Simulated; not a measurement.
HgTe with phosphorus replacing Te: do the settings matter for the field gradients?

This input was run with an electronic-structure code:

```yaml
crystal:
  lattice:
    - [9.3108750032, 0.0, 0.0]
    - [-4.6554375016, 8.0634542842, 0.0]
    - [0.0, 0.0, 10.42318864]
  atoms:
    - { symbol: Hg, position: [0.158070765, 0.158070765, 0.0] }
    - { symbol: Hg, position: [0.158070765, 0.658070765, 0.0] }
    - { symbol: Hg, position: [0.658070765, 0.158070765, 0.0] }
    - { symbol: Hg, position: [0.658070765, 0.658070765, 0.0] }
    - { symbol: Hg, position: [0.0, 0.341929235, 0.6666666667] }
    - { symbol: Hg, position: [0.0, 0.841929235, 0.6666666667] }
    - { symbol: Hg, position: [0.5, 0.341929235, 0.6666666667] }
    - { symbol: Hg, position: [0.5, 0.841929235, 0.6666666667] }
    - { symbol: Hg, position: [0.341929235, 0.0, 0.3333333333] }
    - { symbol: Hg, position: [0.341929235, 0.5, 0.3333333333] }
    - { symbol: Hg, position: [0.841929235, 0.0, 0.3333333333] }
    - { symbol: Hg, position: [0.841929235, 0.5, 0.3333333333] }
    - { symbol: P, position: [0.242785475, 0.242785475, 0.5] }
    - { symbol: Te, position: [0.242785475, 0.742785475, 0.5] }
    - { symbol: Te, position: [0.742785475, 0.242785475, 0.5] }
    - { symbol: Te, position: [0.742785475, 0.742785475, 0.5] }
    - { symbol: Te, position: [0.0, 0.257214525, 0.1666666667] }
    - { symbol: Te, position: [0.0, 0.757214525, 0.1666666667] }
    - { symbol: Te, position: [0.5, 0.257214525, 0.1666666667] }
    - { symbol: Te, position: [0.5, 0.757214525, 0.1666666667] }
    - { symbol: Te, position: [0.257214525, 0.0, 0.8333333333] }
    - { symbol: Te, position: [0.257214525, 0.5, 0.8333333333] }
    - { symbol: Te, position: [0.757214525, 0.0, 0.8333333333] }
    - { symbol: Te, position: [0.757214525, 0.5, 0.8333333333] }
total_charge: -1
kpoints:
  mp_grid: { grid: [3, 3, 2], shift: [0.5, 0.5, 0.5] }
scf:
  occupations: { method: cold, width: 0.001 }
hamiltonian:
  xc: pbe
  pseudopotentials: { kind: paw }
output:
  forces: true
  stress: true
  populations: true
  efg: { quadrupole_moments_barn: { Hg: 0.387 }, contact_densities: true }
```

It converged. Of its output the block on the nuclei alone is shown, without the SCF iterations, energies, forces and stress (one atom of each set):

```
--- PAW observables at the nuclei: V_zz in 10²¹ V/m², potentials from the cell's mean, atoms counted from 1 ---
  atom   1  Hg V_zz =   -41.959662   η = 0.0834   by run symmetry: allowed   C_q = -392.6425 MHz
            electrostatic potential = -16788.705604 V   contact ρ = 14129428.476675 e/Å³
  atom   2  Hg V_zz =   -41.675355   η = 0.0903   by run symmetry: allowed   C_q = -389.9821 MHz
            electrostatic potential = -16788.764944 V   contact ρ = 14129434.253690 e/Å³
  atom   4  Hg V_zz =   -42.358334   η = 0.0945   by run symmetry: allowed   C_q = -396.3731 MHz
            electrostatic potential = -16788.730726 V   contact ρ = 14129431.492789 e/Å³
  atom   5  Hg V_zz =   -40.136230   η = 0.1707   by run symmetry: allowed   C_q = -375.5795 MHz
            electrostatic potential = -16788.846742 V   contact ρ = 14129411.590584 e/Å³
  atom   6  Hg V_zz =   -41.517717   η = 0.1052   by run symmetry: allowed   C_q = -388.5069 MHz
            electrostatic potential = -16788.785479 V   contact ρ = 14129419.316074 e/Å³
  atom   7  Hg V_zz =   -40.761397   η = 0.0928   by run symmetry: allowed   C_q = -381.4296 MHz
            electrostatic potential = -16789.172501 V   contact ρ = 14129467.856511 e/Å³
  atom   8  Hg V_zz =   -41.857873   η = 0.0902   by run symmetry: allowed   C_q = -391.6900 MHz
            electrostatic potential = -16788.699394 V   contact ρ = 14129427.302853 e/Å³
  atom  13  P  V_zz =    -7.813332   η = 0.5275   by run symmetry: allowed
            electrostatic potential = -1496.762498 V   contact ρ = 16029.653186 e/Å³
  atom  14  Te V_zz =   -36.862166   η = 0.6272   by run symmetry: allowed
            electrostatic potential = -8647.969845 V   contact ρ = 1468747.433081 e/Å³
  atom  16  Te V_zz =   -35.262287   η = 0.6712   by run symmetry: allowed
            electrostatic potential = -8647.948423 V   contact ρ = 1468748.500396 e/Å³
  atom  17  Te V_zz =   -36.974860   η = 0.6284   by run symmetry: allowed
            electrostatic potential = -8647.963079 V   contact ρ = 1468746.973332 e/Å³
  atom  18  Te V_zz =   -35.848983   η = 0.6457   by run symmetry: allowed
            electrostatic potential = -8647.943545 V   contact ρ = 1468746.511646 e/Å³
  atom  19  Te V_zz =   -35.088911   η = 0.7460   by run symmetry: allowed
            electrostatic potential = -8647.955247 V   contact ρ = 1468748.811259 e/Å³
  atom  20  Te V_zz =   -31.072956   η = 0.8394   by run symmetry: allowed
            electrostatic potential = -8648.057191 V   contact ρ = 1468745.060072 e/Å³
```

**Question.** Can these gradients be trusted, and how do they compare with a run on standard settings?

**Answer.** As results of these settings, within the limits told below. Against the standard input the change is `kpoints.mp_grid.shift`: not typed → [0.5, 0.5, 0.5]; `scf.occupations.width`: 0.01 → not typed; `scf.occupations.method`: fermi_dirac → tetrahedron; `scf.occupations.method`: tetrahedron → cold; `scf.occupations.width`: not typed → 0.001. A site carries the number of its first atom; V_zz in 10²¹ V/m².

```csv
site,V_zz standard,η standard,V_zz here,η here
Hg2,-41.6,0.09,-41.7,0.09
Hg4,-42.4,0.10,-42.4,0.09
Hg5,-39.9,0.18,-40.1,0.17
Hg6,-41.5,0.11,-41.5,0.11
Hg7,-40.8,0.09,-40.8,0.09
P,-8.46,0.45,-7.81,0.53
Te14,-38.2,0.58,-36.9,0.63
Te16,-36.6,0.60,-35.3,0.67
Te17,-38.4,0.58,-37.0,0.63
Te18,-37.2,0.60,-35.8,0.65
Te19,-36.4,0.68,-35.1,0.75
Te20,-32.8,0.78,-31.1,0.84
```

The largest change of V_zz is on Te20, from -32.8 to -31.1. In per cent, |V_zz| changes by 0 to +1 on Hg, -8 on P, -5 to -4 on Te (all sites that start above 0.5). The table leaves out 2 of the 14 sites, with |V_zz| up to 41.96; their tensors move by 0.27 at most along any direction. The statements above cover all sites. SCF iterations: 9 and 9.

On the reference run: The defect repeats with the cell of 24 atoms, so it feels its images: sites between two images don't show the values beside a lone defect, and zeros or small values of η there can come from the images' arrangement. Hg and Te carry a gradient in the pure host already, so the values there aren't the defect's effect alone. A uniform background compensates the cell's charge. Spin–orbit coupling is left out, which by the program's warning shifts gradients at and beside heavy atoms such as Hg by some per cent, and by up to a factor of two. The neighbours have not yet relaxed around the defect (largest force 1.7 eV/Å), so a real crystal will differ.

Time and hardware: of two timed runs behind this (inputs of 24 atoms), the shorter needed 78 s of wall time and the longer 93 s, on 4 threads of Arm Neoverse V1. Launch command: `dft run input.yaml --threads 4 --pin off --max-ram 8192MiB --backend cpu --events-out ev --progress --plain --runs-dir out`. The machines were shared with other jobs. The program was a development build.
